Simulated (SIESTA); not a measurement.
Input of a SIESTA 5.4.2 run:

The input AgI.fdf:

```
SystemName                      AgI
SystemLabel                     AgI
NumberOfSpecies                 2
NumberOfAtoms                   2
%block ChemicalSpeciesLabel
  1  53 I
  2  47 Ag
%endblock ChemicalSpeciesLabel

LatticeConstant                 1.0 Ang
%block LatticeVectors
     0.0000000000     3.0845000000     3.0845000000
     3.0845000000     0.0000000000     3.0845000000
     3.0845000000     3.0845000000     0.0000000000
%endblock LatticeVectors
AtomicCoordinatesFormat         Fractional
%block AtomicCoordinatesAndAtomicSpecies
     0.5000000000     0.5000000000     0.5000000000  1  I
     0.0000000000     0.0000000000     0.0000000000  2  Ag
%endblock AtomicCoordinatesAndAtomicSpecies

%block kgrid.MonkhorstPack
    8   0   0  0.0
    0   8   0  0.0
    0   0   8  0.0
%endblock kgrid.MonkhorstPack
XC.Functional                   GGA
XC.Authors                      BLYP
PAO.BasisSize                   DZP
PAO.EnergyShift                 0.003 Ry
Mesh.Cutoff                     800 Ry
OccupationFunction              FD
ElectronicTemperature           0.05 eV
MaxSCFIterations                120
SCF.MustConverge                false
SCF.Mixer.Method                Pulay
SCF.Mixer.Weight                0.25
SCF.Mixer.History               8
SCF.DM.Tolerance                5.0e-05
SCF.H.Tolerance                 1.0e-03 eV
WriteForces                     true
Charge.Mulliken                 end
BandLinesScale                  ReciprocalLatticeVectors
%block BandLines
    1    0.000000   0.000000   0.000000  \Gamma
   12    0.500000   0.000000   0.500000  X
    6    0.500000   0.250000   0.750000  W
    4    0.375000   0.375000   0.750000  K
   13    0.000000   0.000000   0.000000  \Gamma
   11    0.500000   0.500000   0.500000  L
    8    0.625000   0.250000   0.625000  U
    4    0.500000   0.250000   0.750000  W
    9    0.500000   0.500000   0.500000  L
    8    0.375000   0.375000   0.750000  K
    1    0.625000   0.250000   0.625000  U
    4    0.500000   0.000000   0.500000  X
%endblock BandLines
%block PAO.Basis
  Ag 5
  n=4 0 2
    2.721 0.000
  n=5 0 2
    7.842 0.000
  n=4 1 2
    3.107 0.000
  n=5 1 1
    7.842
  n=4 2 2
    5.191 0.000
%endblock PAO.Basis
```

Potentials or basis: PseudoDojo 0.4 standard (PBE files), DZP (energy shift 0.003 Ry; two zetas on semicore shells).

Command:

```bash
$ siesta < AgI.fdf > AgI.out 2>&1
```

Q: Estimate the pressure.

A: 3.4 GPa.

Q: What does it give for the band gap on the k mesh?

A: 0.82 eV, indirect (least direct gap 2.65 eV).

Levels at the corners of the path, in eV from the valence-band top:
| point | band 11 | band 12 | band 13 | band 14 | band 15 | band 16 |
| --- | --- | --- | --- | --- | --- | --- |
| Γ | -1.22 | -1.22 | -1.22 | 1.43 | 9.13 | 9.13 |
| X | -2.71 | -2.25 | -2.25 | 0.82 | 6.95 | 9.56 |
| W | -2.45 | -2.45 | -1.87 | 3.12 | 6.32 | 7.76 |
| K | -2.55 | -2.34 | -1.21 | 2.22 | 6.73 | 8.20 |
| Γ | -1.22 | -1.22 | -1.22 | 1.43 | 9.13 | 9.13 |
| L | -2.55 | 0.00 | 0.00 | 3.87 | 5.55 | 5.55 |
| U | -2.55 | -2.34 | -1.21 | 2.22 | 6.73 | 8.20 |
| W | -2.45 | -2.45 | -1.87 | 3.12 | 6.32 | 7.76 |
| L | -2.55 | 0.00 | 0.00 | 3.87 | 5.55 | 5.55 |
| K | -2.55 | -2.34 | -1.21 | 2.22 | 6.73 | 8.20 |
| U | -2.55 | -2.34 | -1.21 | 2.22 | 6.73 | 8.20 |
| X | -2.71 | -2.25 | -2.25 | 0.82 | 6.95 | 9.56 |

Caveat: short orbitals over semicore shells can move pressures by several GPa; the potentials were made for another functional, which shifts forces and pressure; spin-orbit coupling is left out, which moves the levels of the heavy elements; the basis of atomic orbitals isn't converged, which shifts pressures, moduli and gaps. A hybrid or GW would open this gap; BLYP tends to underestimate it.

The BLYP band structure behind this (2 atoms in its input) needed 21 s (wall time) on one thread of Arm Neoverse V2. The host was shared, so the time is rough.
